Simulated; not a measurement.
# CoCN (R3m): a series of runs

Runs on CoCN. Level: PBEsol. Tasks: single point.

All numbers are computed with an electronic-structure code; they aren't measurements. Logs are shortened: lines on timing, memory, paths and dates and some standing lists are left out, and cuts for length are marked.

### 1 The structure

The structure is trigonal, space group R3m (No. 160). Conventional cell: a = 2.804 Å, b = 2.804 Å, c = 10.388 Å, α = 90.00°, β = 90.00°, γ = 120.00°. Around Co (site symmetry 3m) lie 3 N at 1.97 Å and 3 C at 1.98 Å. N (site symmetry 3m) has 1 C at 1.21 Å as nearest neighbours. C (site symmetry 3m) has 1 N at 1.21 Å as nearest neighbours.

The cell comes from a database or a generator and needn't be the stable form of this composition.

### 2 Single point, PBEsol, collinear spin, ferromagnetic start, 7.86 Å³/atom

Input file input.yaml:

```yaml
crystal:
  lattice:
    - [1.40198823, 0.809438282, 3.4627562882]
    - [-1.40198823, 0.809438282, 3.4627562882]
    - [0.0, -1.618876564, 3.4627562882]
  atoms:
    - { symbol: Co, position: [0.002505, 0.002505, 0.002505], spin: 2.0 }
    - { symbol: "N", position: [0.561834, 0.561834, 0.561834] }
    - { symbol: C, position: [0.44487767, 0.44487767, 0.44487767] }
hamiltonian:
  xc: pbesol
  pseudopotentials: { kind: paw }
magnetization:
  spin_polarized: true
kpoints:
  mp_grid: { grid: [9, 9, 9] }
scf:
  occupations: { method: fermi_dirac, width: 0.05 }
output:
  forces: true
  stress: true
  eigenvalues: true
```

Potentials or basis: built-in PAW.

Command:

```sh
$ dft run input.yaml --threads 2 --pin off --max-ram 5632MiB --backend cpu --events-out ev --progress --plain --runs-dir out
```

Standard output:

```text
Warning: RAYON_NUM_THREADS=2 ignored (pool sized by the plan → 2); use --threads N
Engine: dft, x86_64-unknown-linux-gnu
Pseudopotentials: kind: paw
Pseudopotential: Co, paw, valence charge 17, recommended cutoff 420 eV (normal), Co.paw
Pseudopotential: N, paw, valence charge 5, recommended cutoff 420 eV (normal), N.paw
Pseudopotential: C, paw, valence charge 4, recommended cutoff 420 eV (normal), C.paw
Functional definition: PBEsol
  exchange = pbesol_x
  correlation = pbesol_c
Crystal: 3 atoms, lattice volume = 23.578 Å³
Basis set: ecut = 420 eV, 467 PW (Γ), exchange–correlation on 54×54×54 points (8 copies of the dense FFT grid, shifted against one another)
Bands: 18, of which v1, the nominal top of the filled ones, is band 13 counted from 1 (12 counted from 0)
Symmetry: 6 space group operations
Space group: R3m (ITA 160), of the structure as read, at distance tolerance 2.9e-5 Å
Magnetic group: BNS 160.65 (UNI 1295), of the structure as read, at distance tolerance 2.9e-5 Å
k-points: 85 of 729 (time reversal used)
Non-local potential: Co, projectors of the file, l = 0: 3, l = 1: 2, l = 2: 3, l = 3: 1
Non-local potential: N, projectors of the file, l = 0: 2, l = 1: 2, l = 2: 1
Non-local potential: C, projectors of the file, l = 0: 2, l = 1: 2, l = 2: 1
PAW form: soft (Blöchl's): semilocal exchange-correlation on the pseudo side does not see the compensation charge
PAW frozen core: Co, regenerated for the run's functional, and the local potential with it (the file was generated under x = pbe(κ = 0.804, μ = 0.2195149727645171), c = pbe(β = 0.06672455060314922))
PAW frozen core: N, regenerated for the run's functional, and the local potential with it (the file was generated under x = pbe(κ = 0.804, μ = 0.2195149727645171), c = pbe(β = 0.06672455060314922))
PAW frozen core: C, regenerated for the run's functional, and the local potential with it (the file was generated under x = pbe(κ = 0.804, μ = 0.2195149727645171), c = pbe(β = 0.06672455060314922))
PAW one-centre angular grid: Co, 590 points (default); XC on 64 Gauss nodes
PAW one-centre angular grid: N, 110 points (default); XC on 64 Gauss nodes
PAW one-centre angular grid: C, 110 points (default); XC on 64 Gauss nodes
Initial density: superposition of atomic densities (chi_scale 0.1, normalization cell, long waves kept (reshape's long-wave potential 0.01 eV rms))
Starting moments: Σ|m| = 2 μB on 1 of 3 sites
Initial wavefunctions: pseudopotential atomic-orbital guess
Functional: x = pbesol(κ = 0.804, μ = 0.12345679012345678), c = pbesol(β = 0.046)
SCF iter   1: F=—  HF=-5716.607324 eV  |F-HF|=—  |Δ(HF+E_count)|=         —  Δρ=1.17e-1 (↑1.17e-1 ↓8.93e-2)  dr2=2.03e0  dr2_m=1.69e0  M=0.939 μB ∫|m|=0.986 μB  β_m=0.30  ethr=3.10e-3  ⟨swp⟩=5.6  Hψ=13129  notcnv=0
Mixer restart at iter 1: flushing history
[... 13 lines left out ...]
SCF iter  14: F=-5717.301398 eV  HF=-5717.301398 eV  |F-HF|=5.44e-10  |Δ(HF+E_count)|=  7.37e-11  Δρ=9.46e-7 (↑9.46e-7 ↓7.77e-7)  dr2=6.03e-10  dr2_m=4.57e-12  M=0.000 μB ∫|m|=0.000 μB  ethr=1.29e-12  ⟨swp⟩=1.0  Hψ=8164  notcnv=0
SCF 1 converged in 14 iterations: F = -5717.301398 eV  dr2 = 6.03e-10
WARN: the starting moments were not kept: the SCF closed with an absolute magnetisation of 1.5e-6 μB, where they sum to 2 μB in size (1 site). That is at most 0.1 of that sum. Measured as dr2_m measures the in/out step, that magnetisation stands 1.3e-12 eV from none, at or under the dr2_threshold of 1.0e-7 eV: it is no larger than a step whose dr2_m would equal this threshold. The system may hold no moment; this SCF shows only that its start led to no more than that. To try another start: raise the starting moments (crystal.atoms[].spin, magnetization.per_species, magnetization.initial_magnetization, or on a non-collinear deck that types none of these the spinor_matrix: blocks that start its atoms; where the total moment is fixed, keep their sum and leave initial_magnetization as it is; typed ones take the place of any that the run laid by itself, positive ones on a crystal's lanthanoids without a Hubbard term where scf.initial_density.shell_occupations: [] is typed) or, if the notice of its spin-set hold's release reads "site moments contracting" or "site moments show no strong build", lengthen the hold (scf.mixing.spin_hold: { on: { confirm: 4 } }). Each may lead to a state that holds a moment. A second SCF, from the converged charge density, with the starting moments and any scf.initial_density.shell_occupations laid on it anew, would have followed, and was not run: the deck does not ask for one (magnetization.retry_lost_moments is false, the default). To let it run, set magnetization.retry_lost_moments: true and run the deck again, where that key's refused combinations let it; where memory then withholds it, that run's warning says so.
SCF converged after 14 iterations
Magnetization: 0.0000 μB (13.0000 up, 13.0000 down)
Absolute magnetization: 0.0000 μB (∫|ρ↑−ρ↓|, with the PAW one-centre terms)
Spin contamination: 0.0000 ħ² per cell (⟨S²⟩ above its minimum at these occupations)
Per-site moments (μB) at R_I (Å): [(3.051516900638635e-8, 0.8108645761156748), (4.968458977543976e-7, 0.5011766931009638), (-1.5912401554240402e-7, 0.5011766931009638)]
Free energy (F): -5717.301398 eV
Harris-Foulkes:  -5717.301398 eV  (|F-HF|=5.44e-10)
Internal energy: -5717.291635 eV  (E = F + TS)
E sigma→0 (E₀):  -5717.296516 eV
Entropy (-TS):   -0.009763 eV (-3.254 meV/atom)
Fermi energy:    14.409398 eV
--- Per-component energies (eV) ---
  E_band       = -274.874295
  E_kinetic    = 676.581828
  E_local      = -3642.219207  (includes V_loc(G=0)·N_el)
  E_nonlocal   = 531.350943
  E_hartree    = 1505.588187
  E_xc         = -264.727867
  E_vxc        = -339.567534  (∫ρ·V_xc dr)
  E_paw        = -1700.247232  (= ΣΔE_a)
  E_vpaw       = -512.195491  (= ΣTr[D̂ρ^β])
  E_aug_tail   = 0.000167  (compensation charges beyond the density's cutoff)
  E_ewald      = -2823.856072
  E_core_change = 0.237619  (= ΣΔE_core)
  E_smearing   = -0.009763  (= −TS)
  E_closure    = 0.000000  (closes the sum)
  Σ components = -5717.301398   (vs F -5717.301398, Δ=0.00e0)
--- Forces (eV/Å), atoms counted from 1 ---
  atom   1  Co     0.00000000    -0.00000000    -0.08846921
  atom   2  N      0.00000000    -0.00000000     3.32493272
  atom   3  C      0.00000000     0.00000000    -3.23647229
  max |Σ_I F_I| component: 8.77e-6 eV/Å
--- Stress (GPa, compression-positive) ---
       -4.203256       0.000000      -0.000000
        0.000000      -4.203256      -0.000000
       -0.000000      -0.000000      39.342434
  P = ⅓ Tr σ = 10.3120 GPa (103.120 kbar)
--- Band table (eV; the first three rows and the last of 170) ---
  k-point 0 ↑: bands = ["-80.4926", "-43.9690", "-43.9690", "-43.7949", "-5.7691", "4.7204", "6.2400", "10.5784", "10.5784", "11.7666", "11.7666", "12.9265", "12.9265", "12.9574", "21.2931", "21.2931", "24.4490", "25.3834"]
  k-point 1 ↑: bands = ["-80.4916", "-43.9785", "-43.9713", "-43.7936", "-5.6114", "4.7370", "6.2468", "10.2116", "10.2961", "11.3356", "11.7725", "12.9319", "13.3562", "13.5304", "20.5899", "20.8487", "24.8229", "26.2651"]
  k-point 2 ↑: bands = ["-80.4892", "-44.0023", "-43.9771", "-43.7903", "-5.1834", "4.7175", "6.2870", "8.9258", "9.6524", "11.5282", "12.1747", "13.0649", "14.0462", "14.1071", "19.2022", "19.7345", "25.5035", "27.3011"]
  k-point 84 ↓: bands = ["-80.4915", "-43.9785", "-43.9714", "-43.7961", "-5.1201", "1.7725", "8.6139", "8.9928", "10.0230", "12.5717", "12.8187", "12.8959", "15.0397", "15.0528", "19.0445", "19.3136", "21.9987", "27.7356"]
```

Run time: 13 s. Hardware: 2 threads of Intel Xeon at 2.50GHz (Skylake/Cascade Lake), shared host; peak memory 0.41 GiB.

Results:

```yaml
Free_energy: -5717.3014 eV
Pressure: 10.3 GPa
Largest_force: 3.325 eV/Å
Band_gap_on_the_k_mesh: none (metal or under the smearing width)
Net_moment: 0.00 μB per cell
Absolute_moment: 0.00 μB per cell
```

Caveat: the starting moments collapsed, and a magnetic state may lie lower; the pressure holds a Pulay correction of +0.7 GPa for the finite cutoff; the PAW data sets come from PBE, with cores solved anew for the run's functional, which leaves a small shift of forces and pressure; forces of over 1 eV/Å show positions far from the minimum, so gaps and moduli don't describe the material at rest; the starting moments weren't kept.

### 3 Single point, PBEsol, collinear spin, ferromagnetic start, 8.02 Å³/atom

input.yaml: that of step 2 with these lines changed.

```diff
@@ -2,5 +2,5 @@
   lattice:
-    - [1.40198823, 0.809438282, 3.4627562882]
-    - [-1.40198823, 0.809438282, 3.4627562882]
-    - [0.0, -1.618876564, 3.4627562882]
+    - [1.40198823, 0.809438282, 3.5348970442]
+    - [-1.40198823, 0.809438282, 3.5348970442]
+    - [0.0, -1.618876564, 3.5348970442]
   atoms:
```

Potentials or basis: built-in PAW.

Command:

```sh
$ dft run input.yaml --threads 2 --pin off --max-ram 5632MiB --backend cpu --events-out ev --progress --plain --runs-dir out
```

Run time: 15 s. Hardware: 2 threads of Intel Xeon at 2.50GHz (Skylake/Cascade Lake), shared host; peak memory 0.41 GiB.

The run converged. Its results:

- Free energy: -5717.3816 eV
- Pressure: -0.5 GPa
- Largest force: 1.680 eV/Å
- Band gap on the k mesh: none (metal or under the smearing width)
- Net moment: 0.00 μB per cell
- Absolute moment: 0.00 μB per cell

Caveat: the starting moments collapsed, and a magnetic state may lie lower; the pressure holds a Pulay correction of +0.7 GPa for the finite cutoff; the PAW data sets come from PBE, with cores solved anew for the run's functional, which leaves a small shift of forces and pressure; forces of over 1 eV/Å show positions far from the minimum, so gaps and moduli don't describe the material at rest; the starting moments weren't kept.
